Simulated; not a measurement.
Input and command of a calculation (plane waves; scalar-relativistic PAW potentials unless the input names others):

```yaml
crystal:
  lattice:
    - [3.1825784893, 0.0, 0.0]
    - [-1.5912892447, 2.7561938213, 0.0]
    - [0.0, 0.0, 5.167735797]
  atoms:
    - { symbol: Sc, position: [0.3333333333, 0.6666666667, 0.25] }
    - { symbol: Sc, position: [0.6666666667, 0.3333333333, 0.75] }
basis:
  ecutwfc: 420
kpoints:
  mp_grid: { grid: [0, 12, 7] }
hamiltonian:
  xc: pbesol
scf:
  occupations: { method: gaussian, width: 0.1 }
  max_iter: 75
output:
  forces: true
  eigenvalues: true
  stress: true
```

```bash
dft run input.yaml --threads 4 --pin off --max-ram 10240MiB --backend cpu --events-out ev --progress --plain --runs-dir out
```

What is wrong with this input?

The program refuses it, because of a mesh with a zero (kpoints.mp_grid.grid: [12, 12, 7] → [0, 12, 7]). With the sound run's settings it is accepted.

Abridged log:
```
Error: invalid value for `kpoints.mp_grid.grid`: each dimension must be in 1..=255
```